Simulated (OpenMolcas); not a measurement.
**C5H6 (cyclopentadiene): B3LYP/6-31G(d) (spherical functions)**

Wanted: energy and forces of C5H6 (cyclopentadiene). 

Program for the calculation: OpenMolcas 26.06.

**1. The molecule**

C5H6 has 11 atoms, charge 0, and is taken as a singlet. SMILES: `C1=CCC=C1`. The coordinates come from a PBE0-D4/def2-TZVP relaxation.

Bond lengths: C1–C2 1.342 Å, C2–C3 1.493 Å, C3–C4 1.493 Å, C1–C5 1.460 Å, C4–C5 1.342 Å, C1–H6 1.082 Å, C2–H7 1.081 Å, C3–H8 1.098 Å, C3–H9 1.098 Å, C4–H10 1.081 Å, C5–H11 1.082 Å. Some angles: C1–C2–C3 109.1°, C2–C1–C5 109.2°, C2–C3–C4 103.4°, C3–C4–C5 109.1°, C1–C5–C4 109.2°, C1–C2–H7 126.8°, C3–C2–H7 124.1°, C2–C1–H6 126.1°, C5–C1–H6 124.7°, C2–C3–H8 112.0°.

**2. Energy and forces at B3LYP/6-31G(d) (spherical functions)**

geom.xyz reads:

```xyz
11

C     -1.190900     0.435600    -0.253200
C     -0.728000     0.015400     0.934400
C      0.696000    -0.404800     0.781800
C      0.975900    -0.162000    -0.664000
C     -0.129400     0.325400    -1.248800
H     -2.189500     0.800700    -0.455900
H     -1.275300    -0.023600     1.866100
H      0.845500    -1.456900     1.058000
H      1.366100     0.173100     1.432000
H      1.927600    -0.357200    -1.138600
H     -0.232600     0.597500    -2.291400
```

test.inp reads:

```
* C5H6 Kohn-Sham DFT

&GATEWAY
  BasLib
  $CurrDir
  Coord
  geom.xyz
  Basis
  6-31Gs
  Group
  NoSym

&SEWARD
  GridInput
  Grid=UltraFine
  End of Grid

&SCF
  KSDFT
  B3LYP
  Thresholds
  1e-10 1e-07 1e-07 1e-05
  PrOrbitals
  1 2

&ALASKA
```

The basis set 6-31G* is read from a file made from the Basis Set Exchange's data (not shown).

Launch:

```
$ export MOLCAS_MEM=1860
$ pymolcas test.inp > test.log
```

Q: Predict the results. Wanted: total energy; dipole moment; HOMO energy; LUMO energy; HOMO–LUMO gap; largest force on an atom.

Answer, from the run:

At B3LYP/6-31G* (spherical functions):

```
                quantity          value
            total energy  -194.09668 Eh
           dipole moment         0.45 D
             HOMO energy       -5.76 eV
             LUMO energy       -0.23 eV
           HOMO–LUMO gap        5.53 eV
largest force on an atom     0.435 eV/Å
```

In words: Mulliken charges run from -0.35 on C3 to +0.17 on H8. The largest force is 0.43 eV/Å: the shape isn't a stationary point for this species at this level. Experiment gives 0.42 D for the dipole moment (NIST CCCBDB), so the computed value is 0.03 D (8 %) too high.

**Sources of the measured values.**

NIST CCCBDB quotes, for the gas: dipole moment 0.42 D.

Time and hardware: the OpenMolcas run behind this (11 atoms in its input) took 46 s (wall time) on one thread of Intel Xeon Platinum 8375C (Ice Lake). The host was shared with other jobs.
